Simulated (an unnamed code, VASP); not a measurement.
FeO2: VASP beside the unnamed code

The input INCAR:

```
  PREC = Accurate
  ENCUT = 520
  EDIFF = 1E-7
  ISMEAR = -1
  SIGMA = 0.05
  LREAL = False
  LASPH = True
  NELM = 100
  ALGO = Normal
  ISIF = 2
  LWAVE = False
  LCHARG = False
  ISPIN = 2
  MAGMOM = 3 0 0
  LORBIT = 11
  LMAXMIX = 4
  GGA = PE
  NBANDS = 21
```

The input KPOINTS:

```
regular mesh
0
Gamma
  10 10 10
```

The input POSCAR:

```
FeO2
1.0
    1.4756371943      0.8519595314      4.8546284836
   -1.4756371943      0.8519595314      4.8546284836
    0.0000000000     -1.7039190628      4.8546284836
Fe O
1 2
Direct
    0.5000000000      0.5000000000      0.5000000000
    0.2320840000      0.2320840000      0.2320840000
    0.7679160000      0.7679160000      0.7679160000
```

File input.yaml:

```yaml
crystal:
  lattice:
    - [1.4756371943, 0.8519595314, 4.8546284836]
    - [-1.4756371943, 0.8519595314, 4.8546284836]
    - [0.0, -1.7039190628, 4.8546284836]
  atoms:
    - { symbol: Fe, position: [0.5, 0.5, 0.5], spin: 3.0 }
    - { symbol: O, position: [0.232084, 0.232084, 0.232084] }
    - { symbol: O, position: [0.767916, 0.767916, 0.767916] }
hamiltonian:
  xc: pbe
  pseudopotentials: { kind: paw }
magnetization:
  spin_polarized: true
kpoints:
  mp_grid: { grid: [10, 10, 10] }
scf:
  occupations: { method: fermi_dirac, width: 0.05 }
output:
  forces: true
  stress: true
  eigenvalues: true
```

Change from the starting cell: volume scaled by 0.96.

Alike in both runs: task single point; functional PBE; k mesh 10 × 10 × 10; occupations fermi-dirac, width 0.05 eV; collinear spin, ferromagnetic start.

```csv
,VASP,unnamed code
version,VASP 6.6.1,unnamed code
potentials or method,"VASP PAW PBE potentials, release 64 (Fe, O)",unnamed-code PAW
plane-wave cutoff (eV),520,420
valence electrons in the cell,20,28
```

The unnamed code gave:

* gap on the k mesh at the Fermi level (eV): none
* pressure (GPa): -15.1
* largest component of the traceless stress (GPa): 8.02
* rms of the force components (eV/Å): 0.431
* net moment per atom (μB): 0.67
* size of the moment on the site where the two differ most (μB): 1.71

Estimate VASP's values.

gap on the k mesh at the Fermi level (eV): none; pressure (GPa): -14.1; largest component of the traceless stress (GPa): 7.43; rms of the force components (eV/Å): 0.397; net moment per atom (μB): 0.67; size of the moment on the site where the two differ most (μB): 1.85.

Site moments also hang on the region over which each program counts them. Atom by atom the forces differ by 0.033 eV/Å (rms over components). A gap of «none» marks a metal or a gap that the smearing closes. The two sets of potentials don't hold the same shells in valence.

Caveats: a cell with one magnetic atom can't hold antiferromagnetic order, which such compounds often take; semilocal functionals often make such compounds metallic where correlation or magnetic order opens a gap, which also shifts bond lengths; the pressure holds a Pulay correction of +0.7 GPa for the finite cutoff (unnamed code).

Run times:

|  | VASP | unnamed code |
| --- | --- | --- |
| wall time | not given | 7.8 s |
| run on | 1 core | 2 threads |
| processor | Intel Xeon Platinum 8488C (Sapphire Rapids) | Arm Neoverse V1 |
| launch command | `mpirun -np 1 vasp_std > vasp.out` | `dft run input.yaml --threads 2 --pin off --max-ram 5120MiB --backend cpu --events-out ev --progress --plain --runs-dir out` |

Each run was timed once on a shared host, so it is rough. A time includes anything else that the run computed. The unnamed code was a development build. These times show the scale of the cost.
